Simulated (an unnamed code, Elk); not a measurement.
Band structure of Nb

```
CELL_PARAMETERS angstrom
0.00000 2.11500 2.11500
2.11500 0.00000 2.11500
2.11500 2.11500 0.00000
ATOMIC_POSITIONS crystal
Nb 0.00000 0.00000 0.00000
```

The cell is COD entry 1534903, as deposited and not checked against the literature; nothing was relaxed.

Computed with DFT, PBE, all-electron APW+lo, Dirac cores, scalar-relativistic bands (Elk 11.2.3 with local patches).

The runs use a Γ-centred 12×12×12 k mesh, Fermi–Dirac smearing of 0.0544 eV, R·Kmax = 8 on the mean sphere radius, lmax = 10, no spin polarisation; the unnamed code's LAPW agrees with Elk's plain run of this crystal in finding no gap (where the two part, Elk's levels and gaps are left out).

Points in fractions of the reciprocal vectors of this cell: Γ (0, 0, 0), X (0.5, 0, 0.5), U (0.625, 0.25, 0.625), K (0.375, 0.375, 0.75), L (0.5, 0.5, 0.5), W (0.5, 0.25, 0.75). The path joins them by straight lines in the order Γ–X–U–K–Γ–L–W–X; legs that retrace an earlier one aren't tabulated. Energies are in eV from the Fermi level.

Task: Metal or insulator at this level of theory?

Result: No gap opens: metallic or semimetallic.

Task: Tabulate bands 4 to 9, counted from the lowest band of the run, along the path.

Result: 
```csv
k (1/Å),point,band 4,band 5,band 6,band 7,band 8,band 9
0.00,Γ,-30.22,-6.20,0.08,0.08,0.08,2.66
0.14,,-30.23,-6.09,-0.03,0.15,0.15,2.52
0.28,,-30.26,-5.76,-0.35,0.35,0.35,2.15
0.42,,-30.30,-5.26,-0.79,0.68,0.68,1.62
0.57,,-30.35,-4.63,-1.30,1.07,1.13,1.13
0.71,,-30.41,-4.03,-1.80,0.67,1.70,1.70
0.85,,-30.47,-3.63,-2.27,0.66,2.38,2.38
0.99,,-30.53,-3.57,-2.66,1.16,3.13,3.13
1.13,,-30.58,-3.72,-2.97,2.00,3.91,3.91
1.27,,-30.61,-3.91,-3.19,2.87,4.46,4.62
1.41,,-30.63,-4.02,-3.29,3.45,4.56,5.08
1.49,X,-30.63,-4.04,-3.31,3.54,4.57,5.14
1.55,,-30.63,-4.02,-3.29,3.37,4.52,5.13
1.68,,-30.62,-3.87,-3.14,2.57,4.18,5.01
1.81,,-30.59,-3.60,-2.85,1.70,3.63,4.79
1.94,,-30.56,-3.27,-2.44,0.90,3.03,4.48
2.01,U,-30.54,-3.09,-2.22,0.53,2.73,4.29
2.08,,-30.54,-3.01,-2.15,0.38,2.61,4.27
2.22,,-30.55,-2.75,-1.95,-0.10,2.25,4.37
2.36,,-30.57,-2.46,-1.72,-0.65,1.97,4.48
2.50,,-30.58,-2.38,-1.63,-0.84,1.90,4.50
2.64,,-30.56,-2.60,-1.84,-0.38,2.09,4.43
2.78,,-30.54,-2.89,-2.05,0.17,2.43,4.30
2.92,K,-30.54,-3.09,-2.22,0.53,2.73,4.29
3.06,,-30.50,-2.65,-1.81,-0.15,2.15,3.82
3.21,,-30.45,-2.21,-1.58,-0.68,1.70,3.30
3.35,,-30.40,-2.11,-1.33,-1.05,1.40,2.75
3.49,,-30.36,-2.51,-1.24,-0.83,1.25,2.21
3.64,,-30.32,-3.15,-1.27,-0.30,1.26,1.70
3.78,,-30.29,-3.87,-1.16,0.15,1.23,1.41
3.92,,-30.26,-4.59,-0.92,0.43,0.83,1.67
4.07,,-30.24,-5.24,-0.60,0.46,0.51,1.99
4.21,,-30.23,-5.76,-0.27,0.27,0.31,2.31
4.35,,-30.22,-6.09,-0.02,0.13,0.15,2.57
4.50,Γ,-30.22,-6.20,0.08,0.08,0.08,2.66
4.63,,-30.22,-6.10,0.00,0.13,0.13,2.61
4.77,,-30.24,-5.80,-0.21,0.26,0.26,2.51
4.90,,-30.26,-5.35,-0.47,0.41,0.41,2.43
5.04,,-30.28,-4.81,-0.67,0.48,0.48,2.51
5.17,,-30.30,-4.30,-0.68,0.42,0.42,2.82
5.31,,-30.33,-3.97,-0.39,0.27,0.27,3.29
5.44,,-30.35,-3.83,0.11,0.11,0.18,3.82
5.58,,-30.36,-3.81,-0.02,-0.02,0.83,4.28
5.71,,-30.37,-3.82,-0.09,-0.09,1.26,4.55
5.78,L,-30.37,-3.82,-0.10,-0.10,1.32,4.58
5.85,,-30.37,-3.80,-0.15,-0.08,1.27,4.58
5.99,,-30.39,-3.59,-0.46,0.11,0.95,4.52
6.13,,-30.41,-3.21,-0.95,0.47,0.49,4.41
6.27,,-30.46,-2.72,-1.49,-0.03,1.01,4.28
6.41,,-30.51,-2.18,-1.96,-0.48,1.55,4.23
6.55,,-30.57,-2.33,-1.67,-0.83,1.88,4.45
6.69,,-30.63,-2.56,-1.28,-1.05,1.90,4.91
6.83,W,-30.65,-2.64,-1.13,-1.13,1.86,5.14
6.97,,-30.65,-2.80,-1.82,-0.33,2.11,5.15
7.10,,-30.65,-3.16,-2.39,0.56,2.73,5.15
7.24,,-30.64,-3.55,-2.83,1.51,3.48,5.14
7.37,,-30.63,-3.85,-3.14,2.49,4.14,5.14
7.51,,-30.63,-4.02,-3.29,3.36,4.52,5.14
7.58,X,-30.63,-4.04,-3.31,3.54,4.57,5.14
```

Wall-clock times: unnamed code, 9.4 s on one thread of Arm Neoverse V2. The times give a sense of scale. The hosts were shared, and the unnamed code was a development build.
